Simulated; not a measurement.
Crystal: TiAu.

```xyz
4
Lattice="4.6151 0.0000 0.0000 0.0000 2.9552 0.0000 0.0000 0.0000 4.9475" Properties=species:S:1:pos:R:3 pbc="T T T"
Au    3.4613    1.4776    3.3440
Au    1.1538    1.4776    1.6035
Ti    3.4613    0.0000    0.8896
Ti    1.1538    0.0000    4.0579
```

The cell is a database's computed one.

- Program: an electronic-structure code
- Task: relaxation of cell and atoms
- Functional: PBEsol
- Potentials or basis: built-in PAW
- Cutoff: 420 eV (not typed: the program's choice for these potentials)
- k mesh: 6 × 9 × 6
- Occupations: fermi-dirac, width 0.05 eV
- Spin: no spin polarisation

At the start: volume 16.87 Å³/atom.

Where does the relaxation end?

It ends after 5 steps and the volume is 16.23 Å³/atom (-3.8 %); space group Pmma (No. 51, to 0.05 Å).

Step by step:
| step | energy change (eV) | largest force (eV/Å) | volume (Å³) |
| --- | --- | --- | --- |
| 1 | 0.0000 | 0.3295 | 67.48 |
| 2 | -0.0753 | 0.0325 | 65.29 |
| 3 | -0.0775 | 0.0068 | 64.81 |
| 4 | -0.0777 | 0.0059 | 64.92 |
| 5 | -0.0772 | 0.0060 | 64.92 |

Final structure:
```xyz
4
Lattice="4.6170 0.0000 0.0000 0.0000 2.8597 0.0000 0.0000 0.0000 4.9171" Properties=species:S:1:pos:R:3 pbc="T T T"
Au    3.4628    1.4299    3.3455
Au    1.1543    1.4299    1.5715
Ti    3.4628    0.0000    0.9195
Ti    1.1543    0.0000    3.9975
```

Caveat: the plane-wave basis is chosen anew once the cell has moved, so the energies of steps on either side of that aren't comparable; the PAW data sets come from PBE, with cores solved anew for the run's functional, which leaves a small shift of forces and pressure.

The PBEsol cell relaxation behind this (4 atoms in its input) took 11 s of wall time on 2 threads of AMD EPYC 9R45 (Zen 5), with a peak memory of 0.55 GiB. Command: `dft run input.yaml --threads 2 --pin off --max-ram 5632MiB --backend cpu --events-out ev --progress --plain --runs-dir out`. The host was shared, so the time is rough. The program was a development build.
